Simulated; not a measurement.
**119Sn Mössbauer parameters in SnSO4**

Cell: a computed structure from the Materials Project (it need not be an observed phase), taken as it stands.

Space group Pnma (No. 62); a = 8.8757, b = 5.3579, c = 7.1782 Å.

```csv
site,Wyckoff,site symmetry,x,y,z
Sn,4c,.m.,0.2859,0.7500,0.7202
S,4c,.m.,0.9197,0.7500,0.3242
O9,4c,.m.,0.0709,0.7500,0.4004
O13,4c,.m.,0.7997,0.7500,0.4696
O17,8d,1,0.8957,0.9756,0.2065
```

One atom of each set is listed.

Level of theory: DFT, r2SCAN, plane waves and PAW, scalar-relativistic, 500 eV cutoff, Γ-centred 3×4×3 k-points, Fermi–Dirac smearing 0.02 eV.

Isomer shifts (against SnO₂) follow from the electron density at the nucleus, δ = α(ρ − ρ₀), with α = 0.093 mm s⁻¹ a₀³ and ρ₀ = 183072.84 a₀⁻³ from a line fitted to 8 measured compounds at this level of theory (rms miss 0.14 mm/s). ΔE_Q = ½eQV_zz(1 + η²/3)^½ with Q = -0.132 b for the 23.9 keV state.

Question: What would the 119Sn spectrum's parameters be?

Answer: 

| site | atoms | first shell | ρ − ρ₀ (a₀⁻³) | δ (mm/s) | ΔE_Q (mm/s) | η |
| --- | --- | --- | --- | --- | --- | --- |
| Sn | 4 | 3 O at 2.23–2.24 Å; also 7 O at 2.99–3.24 Å | 42.7 | 3.97 | 1.38 | 0.08 |

The shift of Sn is typical of Sn(II), and the large splitting points to a stereochemically active lone pair.

The largest force is 0.3 eV/Å, so the atoms aren't at the calculated equilibrium and relaxing them would move these values. Without spin–orbit coupling (the program notes it for Sn) the gradients can shift by some per cent, and by up to a factor of two, as the program warns. With these PAW files V_zz is typically within 2 to 3 % of all-electron values, but misses above 10 % occur on Sn. Shifts outside the range of the fitted compounds (-0.5 to 3.2 mm/s for Sn) are extrapolations.

Timing: a run of the calculation behind this (24 atoms in its input) needed 2.1 min of wall time on one thread of Arm Neoverse V1. Launch command: `dft run input.yaml --threads 1 --pin off --max-ram 2560MiB --backend cpu --events-out ev --progress --plain --runs-dir out`. The host was shared, and the program was a development build.
